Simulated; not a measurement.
**AlP: single points about a listed cell**

How do energy, forces, pressure and gap of AlP change under random distortions, distortions that keep the symmetry, other functionals? Each case is one self-consistent run.

The COD entry's cell or inner coordinates are ideal or old and differ from later refinements, so a difference from it is no clean test against experiment.

Method: DFT PBEsol, scalar-relativistic, plane waves, PAW.

1 further run of the same task is left out (set aside as unsound or not needed).

### 1 The structure to begin with

It takes space group F-43m (No. 216, cubic). The conventional cell has a = 5.451 Å, b = 5.451 Å, c = 5.451 Å, α = 90.00°, β = 90.00°, γ = 90.00°. Al (site symmetry -43m) is surrounded by 4 P at 2.36 Å. P (site symmetry -43m) has 4 Al at 2.36 Å as nearest neighbours.

As a file:

```
Al P
1.0
     0.00000    2.72550    2.72550
     2.72550    0.00000    2.72550
     2.72550    2.72550    0.00000
Al P
1 1
Direct
  0.00000 0.00000 0.00000
  0.75000 0.75000 0.75000
```

The structure comes from the Crystallography Open Database.

### 2 A random distortion, cell strained

What differs from the listed cell: strain xx, yy, zz, yz, xz, xy = +0.1, +0.8, +4.9, -1.2, +0.2, -0.5 %; atoms moved by 0.10 Å root mean square, at most 0.10 Å.

Input file input.yaml:

```yaml
crystal:
  lattice:
    - [-0.00823101, 2.71214505, 2.825771145]
    - [2.73351297, -0.047614485, 2.86515462]
    - [2.71432545, 2.732341005, -0.028426965]
  atoms:
    - { symbol: Al, position: [-0.0164556962, 0.0013428729, 0.0294588149] }
    - { symbol: P, position: [0.7664556962, 0.7486571271, 0.7205411851] }
basis:
  ecutwfc: 420
kpoints:
  mp_grid: { grid: [8, 8, 8] }
hamiltonian:
  xc: pbesol
scf:
  occupations: { method: gaussian, width: 0.02 }
output:
  forces: true
  stress: true
  eigenvalues: true
  populations: true
```

Run with:

```sh
$ dft run input.yaml --threads 1 --pin off --max-ram 1331MiB --backend cpu --events-out ev --progress --plain --runs-dir out
```

The log of the run, cut to the lines that bear on the results:

```text
Warning: RAYON_NUM_THREADS=1 ignored (pool sized by the plan → 1); use --threads N
[...]
Pseudopotentials: kind: paw
Pseudopotential: Al, paw, valence charge 3, recommended cutoff 420 eV (normal), Al.paw
Pseudopotential: P, paw, valence charge 5, recommended cutoff 420 eV (normal), P.paw
Functional definition: PBEsol
[...]
Crystal: 2 atoms, lattice volume = 42.838 Å³
Basis set: ecut = 420 eV, 867 PW (Γ), exchange–correlation on 54×54×54 points (8 copies of the dense FFT grid, shifted against one another)
Bands: 8, of which v1, the nominal top of the filled ones, is band 4 counted from 1 (3 counted from 0)
Symmetry: 1 space group operations
Space group: P1 (ITA 1), of the structure as read, at distance tolerance 3.5e-5 Å
k-points: 260 of 512 (time reversal used)
[...]
SCF iter   1: F=—  HF=-1265.507689 eV  |F-HF|=—  |Δ(HF+E_count)|=         —  Δρ=3.57e-3  dr2=9.99e-3  ethr=1.77e-3  ⟨swp⟩=6.6  Hψ=20242  notcnv=0
[...]
SCF iter   6: F=-1265.504793 eV  HF=-1265.504793 eV  |F-HF|=3.93e-10  |Δ(HF+E_count)|=   4.97e-9  Δρ=2.58e-6  dr2=1.83e-9  ethr=4.42e-10  ⟨swp⟩=4.0  Hψ=12131  notcnv=0
[...]
SCF converged after 6 iterations
Free energy (F): -1265.504793 eV
[...]
E sigma→0 (E₀):  -1265.504793 eV
Fermi energy:    5.331222 eV
[...]
--- Forces (eV/Å), atoms counted from 1 ---
  atom   1  Al    -1.50181798    -1.04395522     1.16232074
  atom   2  P      1.50181349     1.04395361    -1.16231879
[...]
--- Stress (GPa, compression-positive) ---
       -2.185006       3.477712      -3.044568
        3.477680      -1.428502      -3.168314
       -3.044537      -3.168317      -4.144387
  P = ⅓ Tr σ = -2.5860 GPa (-25.860 kbar)
--- Band table (eV; the first three rows and the last of 260) ---
  k-point 0: bands = ["-6.7407", "3.8542", "4.7031", "4.9439", "7.1923", "8.7561", "8.9734", "9.2437"]
[...]
--- Löwdin populations: 2 sites ---
  site symbol       q [e]
     0     Al      2.6118
     1      P      5.3294
  spilling = 0.007357 (of n_electrons = 8.000000)
```

Wall time 24 s (1 thread of an x86-64 CPU, shared host); peak memory 0.42 GiB.

Site by site:

| atom | Löwdin electrons |
| --- | --- |
| Al1 | 2.61 |
| P2 | 5.33 |

### 3 A random distortion, cell strained

What differs from the listed cell: strain xx, yy, zz, yz, xz, xy = -2.1, -3.6, -1.2, -0.1, +0.7, +2.0 %; atoms moved by 0.15 Å root mean square, at most 0.15 Å.

Input file input.yaml:

```yaml
crystal:
  lattice:
    - [0.07418811, 2.62438395, 2.69164929]
    - [2.689060065, 0.052084305, 2.713753095]
    - [2.723891955, 2.681319645, 0.017252415]
  atoms:
    - { symbol: Al, position: [-0.0467125298, 0.0083672721, 0.0237405981] }
    - { symbol: P, position: [0.7967125298, 0.7416327279, 0.7262594019] }
basis:
  ecutwfc: 420
kpoints:
  mp_grid: { grid: [8, 8, 8] }
hamiltonian:
  xc: pbesol
scf:
  occupations: { method: gaussian, width: 0.02 }
output:
  forces: true
  stress: true
  eigenvalues: true
  populations: true
```

Run with:

```sh
$ dft run input.yaml --threads 1 --pin off --max-ram 1331MiB --backend cpu --events-out ev --progress --plain --runs-dir out
```

The log of the run, cut to the lines that bear on the results:

```text
Warning: RAYON_NUM_THREADS=1 ignored (pool sized by the plan → 1); use --threads N
[...]
Pseudopotentials: kind: paw
Pseudopotential: Al, paw, valence charge 3, recommended cutoff 420 eV (normal), Al.paw
Pseudopotential: P, paw, valence charge 5, recommended cutoff 420 eV (normal), P.paw
Functional definition: PBEsol
[...]
Crystal: 2 atoms, lattice volume = 37.763 Å³
Basis set: ecut = 420 eV, 731 PW (Γ), exchange–correlation on 54×54×54 points (8 copies of the dense FFT grid, shifted against one another)
Bands: 8, of which v1, the nominal top of the filled ones, is band 4 counted from 1 (3 counted from 0)
Symmetry: 1 space group operations
Space group: P1 (ITA 1), of the structure as read, at distance tolerance 3.4e-5 Å
k-points: 260 of 512 (time reversal used)
[...]
SCF iter   1: F=—  HF=-1265.355741 eV  |F-HF|=—  |Δ(HF+E_count)|=         —  Δρ=3.36e-3  dr2=6.82e-3  ethr=1.77e-3  ⟨swp⟩=6.7  Hψ=20304  notcnv=0
[...]
SCF iter   6: F=-1265.353772 eV  HF=-1265.353772 eV  |F-HF|=3.71e-11  |Δ(HF+E_count)|=   2.51e-9  Δρ=1.10e-6  dr2=4.21e-10  ethr=1.62e-10  ⟨swp⟩=3.7  Hψ=11721  notcnv=0
[...]
SCF converged after 6 iterations
Free energy (F): -1265.353772 eV
[...]
E sigma→0 (E₀):  -1265.353772 eV
Fermi energy:    6.736206 eV
[...]
--- Forces (eV/Å), atoms counted from 1 ---
  atom   1  Al    -1.39213639     0.24136533     1.40631575
  atom   2  P      1.39213431    -0.24136570    -1.40630992
[...]
--- Stress (GPa, compression-positive) ---
        9.005832       4.469455       1.981064
        4.469414      11.116955      -6.860063
        1.981063      -6.860110       7.883283
  P = ⅓ Tr σ = 9.3354 GPa (93.354 kbar)
--- Band table (eV; the first three rows and the last of 260) ---
  k-point 0: bands = ["-6.2310", "5.1190", "5.4413", "6.6652", "9.3418", "10.2042", "10.5123", "10.7074"]
[...]
--- Löwdin populations: 2 sites ---
  site symbol       q [e]
     0     Al      2.5896
     1      P      5.3453
  spilling = 0.008129 (of n_electrons = 8.000000)
```

Wall time 23 s (1 thread of an x86-64 CPU, shared host); peak memory 0.41 GiB.

Site by site:

| atom | Löwdin electrons |
| --- | --- |
| Al1 | 2.59 |
| P2 | 5.35 |

### 4 Functional and cell changed: r2SCAN

What differs from the listed cell: strain xx, yy, zz, yz, xz, xy = +1.4, +1.4, +1.4, +0.0, +0.0, +0.0 %.

Input file input.yaml:

```yaml
crystal:
  lattice:
    - [0.0, 2.76300288, 2.76300288]
    - [2.76300288, 0.0, 2.76300288]
    - [2.76300288, 2.76300288, 0.0]
  atoms:
    - { symbol: Al, position: [0.0, 0.0, 0.0] }
    - { symbol: P, position: [0.75, 0.75, 0.75] }
basis:
  ecutwfc: 500
kpoints:
  mp_grid: { grid: [8, 8, 8] }
hamiltonian:
  xc: r2scan
scf:
  occupations: { method: gaussian, width: 0.02 }
output:
  forces: true
  stress: true
  eigenvalues: true
```

Run with:

```sh
$ dft run input.yaml --threads 1 --pin off --max-ram 1331MiB --backend cpu --events-out ev --progress --plain --runs-dir out
```

The log of the run, cut to the lines that bear on the results:

```text
Warning: RAYON_NUM_THREADS=1 ignored (pool sized by the plan → 1); use --threads N
[...]
Pseudopotentials: kind: paw
Pseudopotential: Al, paw, valence charge 3, recommended cutoff 500 eV (meta_gga), Al.paw
Pseudopotential: P, paw, valence charge 5, recommended cutoff 500 eV (meta_gga), P.paw
Functional definition: r2SCAN
[...]
Crystal: 2 atoms, lattice volume = 42.187 Å³
Basis set: ecut = 500 eV, 1067 PW (Γ), exchange–correlation on 120×120×120 points (64 copies of the dense FFT grid, shifted against one another)
Bands: 8, of which v1, the nominal top of the filled ones, is band 4 counted from 1 (3 counted from 0)
Symmetry: 24 space group operations
Space group: F-43m (ITA 216), of the structure as read, at distance tolerance 3.5e-5 Å
k-points: 29 of 512 (time reversal used)
[...]
SCF iter   1: F=—  HF=-1301.030481 eV  |F-HF|=—  |Δ(HF+E_count)|=         —  Δρ=2.85e-3  dr2=3.31e-3  dr2_τ=1.16e-2  ethr=1.77e-3  ⟨swp⟩=6.5  Hψ=2280  notcnv=0
[...]
SCF iter   6: F=-1301.058584 eV  HF=-1301.058584 eV  |F-HF|=1.76e-9  |Δ(HF+E_count)|=   1.99e-7  Δρ=3.02e-6  dr2=3.56e-9  dr2_τ=9.59e-11  ethr=1.25e-9  ⟨swp⟩=7.0  Hψ=1450  notcnv=0
[...]
SCF converged after 6 iterations
Free energy (F): -1301.058584 eV
[...]
E sigma→0 (E₀):  -1301.058584 eV
Fermi energy:    5.529459 eV
[...]
--- Forces (eV/Å), atoms counted from 1 ---
  atom   1  Al    -0.00000000     0.00000000     0.00000000
  atom   2  P      0.00000000    -0.00000000    -0.00000000
[...]
--- Stress (GPa, compression-positive) ---
       -2.217055      -0.000000      -0.000000
       -0.000000      -2.217055       0.000000
       -0.000000       0.000000      -2.217055
  P = ⅓ Tr σ = -2.2171 GPa (-22.171 kbar)
--- Band table (eV; the first three rows and the last of 29) ---
  k-point 0: bands = ["-7.2430", "4.5436", "4.5436", "4.5436", "8.2157", "9.4506", "9.4506", "9.4506"]
[...]
```

Run time: 5.7 s. Hardware: 1 thread of an x86-64 CPU, shared host; peak memory 0.42 GiB.

### 5 A distortion that keeps the symmetry

What differs from the listed cell: strain xx, yy, zz, yz, xz, xy = +3.3, +3.3, +3.3, +0.0, +0.0, +0.0 %.

Input file input.yaml:

```yaml
crystal:
  lattice:
    - [0.0, 2.81625915, 2.81625915]
    - [2.81625915, 0.0, 2.81625915]
    - [2.81625915, 2.81625915, 0.0]
  atoms:
    - { symbol: Al, position: [0.0, 0.0, 0.0] }
    - { symbol: P, position: [0.75, 0.75, 0.75] }
basis:
  ecutwfc: 420
kpoints:
  mp_grid: { grid: [8, 8, 8] }
hamiltonian:
  xc: pbesol
scf:
  occupations: { method: gaussian, width: 0.02 }
output:
  forces: true
  stress: true
  eigenvalues: true
```

Run with:

```sh
$ dft run input.yaml --threads 1 --pin off --max-ram 1331MiB --backend cpu --events-out ev --progress --plain --runs-dir out
```

The log of the run, cut to the lines that bear on the results:

```text
Warning: RAYON_NUM_THREADS=1 ignored (pool sized by the plan → 1); use --threads N
[...]
Pseudopotentials: kind: paw
Pseudopotential: Al, paw, valence charge 3, recommended cutoff 420 eV (normal), Al.paw
Pseudopotential: P, paw, valence charge 5, recommended cutoff 420 eV (normal), P.paw
Functional definition: PBEsol
[...]
Crystal: 2 atoms, lattice volume = 44.673 Å³
Basis set: ecut = 420 eV, 893 PW (Γ), exchange–correlation on 54×54×54 points (8 copies of the dense FFT grid, shifted against one another)
Bands: 8, of which v1, the nominal top of the filled ones, is band 4 counted from 1 (3 counted from 0)
Symmetry: 24 space group operations
Space group: F-43m (ITA 216), of the structure as read, at distance tolerance 3.5e-5 Å
k-points: 29 of 512 (time reversal used)
[...]
SCF iter   1: F=—  HF=-1265.657818 eV  |F-HF|=—  |Δ(HF+E_count)|=         —  Δρ=3.78e-3  dr2=1.21e-2  ethr=1.77e-3  ⟨swp⟩=6.4  Hψ=2259  notcnv=0
[...]
SCF iter   6: F=-1265.654525 eV  HF=-1265.654525 eV  |F-HF|=1.82e-12  |Δ(HF+E_count)|=   9.60e-9  Δρ=6.22e-7  dr2=1.32e-10  ethr=8.86e-11  ⟨swp⟩=3.6  Hψ=1325  notcnv=0
[...]
SCF converged after 6 iterations
Free energy (F): -1265.654525 eV
[...]
E sigma→0 (E₀):  -1265.654525 eV
Fermi energy:    4.936041 eV
[...]
--- Forces (eV/Å), atoms counted from 1 ---
  atom   1  Al    -0.00000000     0.00000000     0.00000000
  atom   2  P      0.00000000    -0.00000000    -0.00000000
[...]
--- Stress (GPa, compression-positive) ---
       -6.341481       0.000000      -0.000000
        0.000000      -6.341481       0.000000
       -0.000000       0.000000      -6.341481
  P = ⅓ Tr σ = -6.3415 GPa (-63.415 kbar)
--- Band table (eV; the first three rows and the last of 29) ---
  k-point 0: bands = ["-6.8786", "4.1317", "4.1317", "4.1317", "6.5626", "8.5046", "8.5046", "8.5046"]
[...]
```

Run time: 2.8 s. Hardware: 1 thread of an x86-64 CPU, shared host; peak memory 0.31 GiB.

### 6 A change within the space group

The change: strain xx, yy, zz, yz, xz, xy = +1.7, +1.7, +1.7, +0.0, +0.0, +0.0 %.

input.yaml: that of step 5 with these lines changed.

```diff
@@ -2,5 +2,5 @@
   lattice:
-    - [0.0, 2.81625915, 2.81625915]
-    - [2.81625915, 0.0, 2.81625915]
-    - [2.81625915, 2.81625915, 0.0]
+    - [0.0, 2.771915265, 2.771915265]
+    - [2.771915265, 0.0, 2.771915265]
+    - [2.771915265, 2.771915265, 0.0]
   atoms:
```

Run with:

```sh
$ dft run input.yaml --threads 1 --pin off --max-ram 1331MiB --backend cpu --events-out ev --progress --plain --runs-dir out
```

The log of the run, cut to the lines that bear on the results:

```text
Warning: RAYON_NUM_THREADS=1 ignored (pool sized by the plan → 1); use --threads N
[...]
Pseudopotentials: kind: paw
Pseudopotential: Al, paw, valence charge 3, recommended cutoff 420 eV (normal), Al.paw
Pseudopotential: P, paw, valence charge 5, recommended cutoff 420 eV (normal), P.paw
Functional definition: PBEsol
[...]
Crystal: 2 atoms, lattice volume = 42.596 Å³
Basis set: ecut = 420 eV, 869 PW (Γ), exchange–correlation on 54×54×54 points (8 copies of the dense FFT grid, shifted against one another)
Bands: 8, of which v1, the nominal top of the filled ones, is band 4 counted from 1 (3 counted from 0)
Symmetry: 24 space group operations
Space group: F-43m (ITA 216), of the structure as read, at distance tolerance 3.5e-5 Å
k-points: 29 of 512 (time reversal used)
[...]
SCF iter   1: F=—  HF=-1265.720264 eV  |F-HF|=—  |Δ(HF+E_count)|=         —  Δρ=3.70e-3  dr2=1.07e-2  ethr=1.77e-3  ⟨swp⟩=6.3  Hψ=2246  notcnv=0
[...]
SCF iter   6: F=-1265.717257 eV  HF=-1265.717257 eV  |F-HF|=1.18e-11  |Δ(HF+E_count)|=   6.76e-9  Δρ=5.49e-7  dr2=8.75e-11  ethr=5.78e-11  ⟨swp⟩=3.7  Hψ=1299  notcnv=0
[...]
SCF converged after 6 iterations
Free energy (F): -1265.717257 eV
[...]
E sigma→0 (E₀):  -1265.717257 eV
Fermi energy:    5.324670 eV
[...]
--- Forces (eV/Å), atoms counted from 1 ---
  atom   1  Al    -0.00000000     0.00000000     0.00000000
  atom   2  P      0.00000000     0.00000000    -0.00000000
[...]
--- Stress (GPa, compression-positive) ---
       -3.196547       0.000000      -0.000000
       -0.000000      -3.196547       0.000000
       -0.000000       0.000000      -3.196547
  P = ⅓ Tr σ = -3.1965 GPa (-31.965 kbar)
--- Band table (eV; the first three rows and the last of 29) ---
  k-point 0: bands = ["-6.7038", "4.5611", "4.5611", "4.5611", "7.3784", "9.0018", "9.0018", "9.0018"]
[...]
```

Wall time 2.6 s (1 thread of an x86-64 CPU, shared host); peak memory 0.3 GiB.

### 7 A change within the space group

What differs from the listed cell: strain xx, yy, zz, yz, xz, xy = -2.1, -2.1, -2.1, +0.0, +0.0, +0.0 %.

input.yaml: that of step 6 with these lines changed.

```diff
@@ -2,5 +2,5 @@
   lattice:
-    - [0.0, 2.771915265, 2.771915265]
-    - [2.771915265, 0.0, 2.771915265]
-    - [2.771915265, 2.771915265, 0.0]
+    - [0.0, 2.66930019, 2.66930019]
+    - [2.66930019, 0.0, 2.66930019]
+    - [2.66930019, 2.66930019, 0.0]
   atoms:
```

Run with:

```sh
$ dft run input.yaml --threads 1 --pin off --max-ram 1331MiB --backend cpu --events-out ev --progress --plain --runs-dir out
```

The log of the run, cut to the lines that bear on the results:

```text
Warning: RAYON_NUM_THREADS=1 ignored (pool sized by the plan → 1); use --threads N
[...]
Pseudopotentials: kind: paw
Pseudopotential: Al, paw, valence charge 3, recommended cutoff 420 eV (normal), Al.paw
Pseudopotential: P, paw, valence charge 5, recommended cutoff 420 eV (normal), P.paw
Functional definition: PBEsol
[...]
Crystal: 2 atoms, lattice volume = 38.038 Å³
Basis set: ecut = 420 eV, 725 PW (Γ), exchange–correlation on 54×54×54 points (8 copies of the dense FFT grid, shifted against one another)
Bands: 8, of which v1, the nominal top of the filled ones, is band 4 counted from 1 (3 counted from 0)
Symmetry: 24 space group operations
Space group: F-43m (ITA 216), of the structure as read, at distance tolerance 3.4e-5 Å
k-points: 29 of 512 (time reversal used)
[...]
SCF iter   1: F=—  HF=-1265.673797 eV  |F-HF|=—  |Δ(HF+E_count)|=         —  Δρ=3.39e-3  dr2=7.34e-3  ethr=1.77e-3  ⟨swp⟩=6.5  Hψ=2265  notcnv=0
[...]
SCF iter   6: F=-1265.671772 eV  HF=-1265.671772 eV  |F-HF|=2.75e-11  |Δ(HF+E_count)|=   1.27e-9  Δρ=4.67e-7  dr2=7.83e-11  ethr=3.31e-11  ⟨swp⟩=2.9  Hψ=1213  notcnv=0
[...]
SCF converged after 6 iterations
Free energy (F): -1265.671772 eV
[...]
E sigma→0 (E₀):  -1265.671772 eV
Fermi energy:    6.313433 eV
[...]
--- Forces (eV/Å), atoms counted from 1 ---
  atom   1  Al    -0.00000000    -0.00000000     0.00000000
  atom   2  P      0.00000000    -0.00000000     0.00000000
[...]
--- Stress (GPa, compression-positive) ---
        7.394917      -0.000000      -0.000000
        0.000000       7.394917       0.000000
       -0.000000       0.000000       7.394917
  P = ⅓ Tr σ = 7.3949 GPa (73.949 kbar)
--- Band table (eV; the first three rows and the last of 29) ---
  k-point 0: bands = ["-6.2615", "5.6631", "5.6631", "5.6631", "9.4348", "10.2575", "10.2575", "10.2575"]
[...]
```

Run time: 2.3 s. Hardware: 1 thread of an x86-64 CPU, shared host; peak memory 0.3 GiB.

### 8 Another functional, on a distorted cell: PBE

What differs from the listed cell: strain xx, yy, zz, yz, xz, xy = -1.2, -1.2, -1.2, +0.0, +0.0, +0.0 %.

input.yaml: that of step 7 with these lines changed.

```diff
@@ -2,5 +2,5 @@
   lattice:
-    - [0.0, 2.66930019, 2.66930019]
-    - [2.66930019, 0.0, 2.66930019]
-    - [2.66930019, 2.66930019, 0.0]
+    - [0.0, 2.69344812, 2.69344812]
+    - [2.69344812, 0.0, 2.69344812]
+    - [2.69344812, 2.69344812, 0.0]
   atoms:
@@ -13,3 +13,3 @@
 hamiltonian:
-  xc: pbesol
+  xc: pbe
 scf:
```

Run with:

```sh
$ dft run input.yaml --threads 1 --pin off --max-ram 1331MiB --backend cpu --events-out ev --progress --plain --runs-dir out
```

The log of the run, cut to the lines that bear on the results:

```text
Warning: RAYON_NUM_THREADS=1 ignored (pool sized by the plan → 1); use --threads N
[...]
Pseudopotentials: kind: paw
Pseudopotential: Al, paw, valence charge 3, recommended cutoff 420 eV (normal), Al.paw
Pseudopotential: P, paw, valence charge 5, recommended cutoff 420 eV (normal), P.paw
Functional definition: PBE
[...]
Crystal: 2 atoms, lattice volume = 39.080 Å³
Basis set: ecut = 420 eV, 749 PW (Γ), exchange–correlation on 54×54×54 points (8 copies of the dense FFT grid, shifted against one another)
Bands: 8, of which v1, the nominal top of the filled ones, is band 4 counted from 1 (3 counted from 0)
Symmetry: 24 space group operations
Space group: F-43m (ITA 216), of the structure as read, at distance tolerance 3.4e-5 Å
k-points: 29 of 512 (time reversal used)
[...]
SCF iter   1: F=—  HF=-1294.393212 eV  |F-HF|=—  |Δ(HF+E_count)|=         —  Δρ=1.09e-3  dr2=7.04e-4  ethr=1.77e-3  ⟨swp⟩=6.5  Hψ=2256  notcnv=0
[...]
SCF iter   6: F=-1294.393170 eV  HF=-1294.393170 eV  |F-HF|=4.38e-10  |Δ(HF+E_count)|=   1.10e-9  Δρ=1.22e-6  dr2=7.86e-10  ethr=7.00e-11  ⟨swp⟩=3.7  Hψ=1307  notcnv=0
[...]
SCF converged after 6 iterations
Free energy (F): -1294.393170 eV
[...]
E sigma→0 (E₀):  -1294.393170 eV
Fermi energy:    6.190894 eV
[...]
--- Forces (eV/Å), atoms counted from 1 ---
  atom   1  Al    -0.00000000     0.00000000     0.00000000
  atom   2  P      0.00000000    -0.00000000     0.00000000
[...]
--- Stress (GPa, compression-positive) ---
        6.319049      -0.000000      -0.000000
       -0.000000       6.319049       0.000000
       -0.000000       0.000000       6.319049
  P = ⅓ Tr σ = 6.3190 GPa (63.190 kbar)
--- Band table (eV; the first three rows and the last of 29) ---
  k-point 0: bands = ["-6.2948", "5.4417", "5.4417", "5.4417", "9.0981", "10.0608", "10.0608", "10.0608"]
[...]
```

Wall time 2.6 s (1 thread of an x86-64 CPU, shared host); peak memory 0.3 GiB.

### 9 All points side by side

```
step                                          case  energy (meV/atom)  pressure (GPa)  largest force (eV/Å)  gap on the mesh (eV)
   2            a random distortion, cell strained               +0.0            -2.6                  2.17                  0.77
   3            a random distortion, cell strained              +75.5             9.3                  1.99                  0.14
   4           functional and cell changed: r2SCAN                n/a            -2.2                  0.00                  1.97
   5          a distortion that keeps the symmetry              -74.9            -6.3                  0.00                  1.61
   6               a change within the space group             -106.2            -3.2                  0.00                  1.53
   7               a change within the space group              -83.5             7.4                  0.00                  1.30
   8  another functional, on a distorted cell: PBE                n/a             6.3                  0.00                  1.50
```

Energies are counted from step 2, with the smearing taken to zero. Other atoms or functionals have another zero of energy (n/a). 

Among the distorted cells of the listed formula and level the largest force, 2.17 eV/Å, comes in step 2, shared by 2 atoms. The pressure is 9.3 GPa in the smallest cell and -6.3 GPa in the largest; between them shape and moved atoms count too. Among the distorted cells of the listed formula and level the gap runs from 0.14 eV to 1.61 eV.

These are semilocal Kohn-Sham gaps, which aren't the measured quantity. Such gaps usually fall short of the measured ones.
